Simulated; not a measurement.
# Relativity along a family in space group Fm-3m

All-electron LAPW with PBE. Each compound is solved scalar-relativistically and non-relativistic at one fixed cell (conventional cell and sites; prototypes and MP cells are computed structures that needn't be known phases). Gaps are the smallest over the k mesh and a high-symmetry path, and those under 0.4 eV may close elsewhere:

YTe: a = 6.09 Å, b = 6.09 Å, c = 6.09 Å; Y 4a (0.000 0.000 0.000), Te 4b (0.500 0.000 0.000); 12×12×12 mesh, smearing 0.05 eV, COD 9008769, reported
LuTe: a = 5.96 Å, b = 5.96 Å, c = 5.96 Å; Lu 4a (0.000 0.000 0.000), Te 4b (0.500 0.000 0.000); 10×10×10 mesh, smearing 0.03 eV, COD 1538178, reported
BiTe: a = 6.47 Å, b = 6.47 Å, c = 6.47 Å; Bi 4a (0.000 0.000 0.000), Te 4b (0.500 0.000 0.000); 10×10×10 mesh, smearing 0.03 eV, COD 9008604, reported

| compound | largest Z | P scalar (GPa) | P non-relativistic less P scalar (GPa) | gap scalar (eV) | gap non-relativistic (eV) |
| --- | --- | --- | --- | --- | --- |
| YTe | 52 | 2.4 | ? | none | none |
| LuTe | 71 | 3.0 | ? | none | none |
| BiTe | 83 | 0.8 | ? | none | none |

Fill in "P non-relativistic less P scalar (GPa)" for the row "YTe".

+0.92.

Give the missing entry: row "LuTe", column "P non-relativistic less P scalar (GPa)".

+3.85.

Fill in "P non-relativistic less P scalar (GPa)" for the row "BiTe".

+1.41.

Time and hardware: 6 timed runs behind this (inputs of 2 atoms) took 10 to 41 s of wall time each (median 28 s), on one thread (processor not recorded). Launch command of the longest: `dft run input.yaml --threads 1 --pin off --max-ram 2048MiB --backend cpu --events-out ev --progress --plain --runs-dir out`. The program was a development build.
